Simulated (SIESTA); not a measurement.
NbC (Niobocarbide) under changes of volume

One of the cells (11.158 Å³/atom); the others are scaled copies at fixed shape and fractional positions:

```
CELL_PARAMETERS angstrom
0.00000 2.23455 2.23455
2.23455 0.00000 2.23455
2.23455 2.23455 0.00000
ATOMIC_POSITIONS crystal
Nb 0.00000 0.00000 0.00000
C 0.50000 0.50000 0.50000
```

* Program: SIESTA 5.4.2
* Functional: LDA
* Potentials or basis: PseudoDojo 0.4 standard (LDA files)
* Basis: DZP (energy shift 0.003 Ry; two zetas on semicore shells)
* Grid cutoff: 800 Ry
* Energy shift: 0.003 Ry
* k mesh: 10 × 10 × 10
* Occupations: fermi-dirac, width 0.05 eV
* Spin: no spin polarisation

```csv
volume (Å³/atom),energy over the lowest point (meV/atom),pressure (GPa)
10.488,26.57,17.3
10.711,?,?
10.934,0.00,2.3
11.158,1.38,-4.2
11.381,11.33,-10.0
11.604,29.04,-15.3
11.827,53.75,-20.0
```

Task: What does the run at 10.711 Å³/atom give?

Result: Energy over the lowest point 8.08 meV/atom; pressure 9.4 GPa.

Worked out: A Birch-Murnaghan fit of order 3 (a polynomial in V^(-2/3)) to the other rows has its minimum at 11.01 Å³/atom with B0 = V·E''(V) = 323 GPa and B' = 3.9. It gives 8.07 meV/atom at 10.711 Å³/atom, against the run's 8.08, and -dE/dV = 9.4 GPa, against 9.4.

Energies are extrapolated to zero smearing.

Caveats: the basis of atomic orbitals isn't converged, which shifts pressures, moduli and gaps.

Timing: 7 timed runs behind this (LDA single point; inputs of 2 atoms) needed 1.7 to 1.8 min of wall time each (median 1.7 min), on one thread of Arm Neoverse V1. Launch command of the longest: `siesta < NbC.fdf > NbC.out 2>&1`. The hosts were shared with other jobs, which can slow a run.
